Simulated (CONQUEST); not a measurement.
SnAs:

```
CELL_PARAMETERS angstrom
4.01707 0.00000 0.00000
0.00000 4.01707 0.00000
0.00000 0.00000 5.68100
ATOMIC_POSITIONS crystal
Sn 0.00000 0.00000 0.00000
Sn 0.50000 0.50000 0.50000
As 0.00000 0.00000 0.50000
As 0.50000 0.50000 0.00000
```

| Property | Result |
| --- | --- |
| Program | CONQUEST 1.3 |
| Task | single point |
| Functional | PBE |
| Potentials or basis | PseudoDojo NC PBE, DZP, grid cutoff 120 Ha |
| k mesh | 7 × 7 × 5 |
| Occupations | fermi-dirac, width 0.05 eV |
| Spin | no spin polarisation |

On this cell: pressure 5.9 GPa; largest force zero by symmetry; band gap on the k mesh none (metal or under the smearing width).

The same run follows on a disturbed copy (atoms moved at random, drawn with an rms of 0.05 Å):

```
Sn As
1.0
     4.01707    0.00000    0.00000
     0.00000    4.01707    0.00000
     0.00000    0.00000    5.68100
Sn As
2 2
Direct
  0.00317 0.00501 0.00614
  0.50317 0.50501 0.50614
  0.49307 0.50592 0.00131
  0.99307 0.00592 0.50131
```

Question: What does the disturbed cell give?

Answer: The energy (extrapolated to zero smearing) moves by +1.3 meV/atom; pressure 5.8 GPa; largest force 0.112 eV/Å; band gap on the k mesh none (metal or under the smearing width).

Forces on the atoms (eV/Å):
```
Sn  -0.089  0.011 -0.067
Sn  -0.089  0.011 -0.067
As   0.077 -0.002  0.073
As   0.077 -0.002  0.073
```

The forces don't sum to zero, so they hold noise of the program's grid.

Caveats: the basis of atomic orbitals isn't converged, which shifts pressures, moduli and gaps; the run breaks the cell's symmetry a little (some runs); the box holds several primitive cells, so bands are folded and the points are those of the box's own zone (some runs).

Run times: of two timed runs behind this (PBE single point), the shorter took 48 s of wall time and the longer 49 s, on one thread of Intel Xeon Platinum 8488C (Sapphire Rapids). Launch command: `OMP_NUM_THREADS=1 Conquest`. The hosts were shared with other jobs, which can slow a run.
